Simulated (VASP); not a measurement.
Runs of VASP 6.6.1 on CuPd (Skaergaardite). It takes space group Pm-3m (No. 221, cubic). The conventional cell has a = 2.988 Å, b = 2.988 Å, c = 2.988 Å, α = 90.00°, β = 90.00°, γ = 90.00°. Around Pd (site symmetry m-3m) lie 8 Cu at 2.59 Å. Around Cu (site symmetry m-3m) lie 8 Pd at 2.59 Å. 

```csv
cell,smearing,target pressure,monkhorst-Pack mesh,other keys,gap on the mesh (eV),pressure (GPa),relaxed volume (Å³/atom)
relaxed,fermi-dirac 0.05 eV,-,-,-,none,0.0,(a)
relaxed to 5 GPa,fermi-dirac 0.05 eV,5 GPa,-,-,none,4.9,-
relaxed to 20 GPa,fermi-dirac 0.05 eV,20 GPa,-,-,none,20.0,-
relaxed to 2 GPa,fermi-dirac 0.05 eV,2 GPa,-,-,none,1.9,-
relaxed,fermi-dirac 0.2 eV,-,yes,ISMEAR = -1; SIGMA = 0.2; shifted = yes,-,0.0,13.03
relaxed to 30 GPa,fermi-dirac 0.05 eV,30 GPa,-,-,none,29.9,-
relaxed to 10 GPa,fermi-dirac 0.05 eV,10 GPa,-,-,none,9.9,-
```

Alike in all rows: task relaxation of cell and atoms; level PBEsol; potentials or basis VASP PAW PBE potentials, release 64 (Pd, Cu); no spin polarisation; k mesh 9 × 9 × 9; cutoff (eV) 600.

Q: Estimate the missing entries.

A: (a) 13.01.

Caveats: the PAW data sets were made with another functional, which shifts forces and pressure a little; the cell is relaxed towards a set pressure, so the enthalpy falls and the energy may rise (some runs).

A k mesh can miss the band edges, and the runs leave out spin-orbit coupling on Pd.

A gap of «none» marks a metal or a gap under the smearing width.

Time and hardware: 7 timed runs behind this (PBEsol cell relaxation; inputs of 2 atoms) took 28 s to 2 min of wall time each (median 41 s), on one MPI rank of Intel Xeon Platinum 8488C (Sapphire Rapids). Launch command: `mpirun -np 1 vasp_std > vasp.out`. The hosts were shared with other jobs.
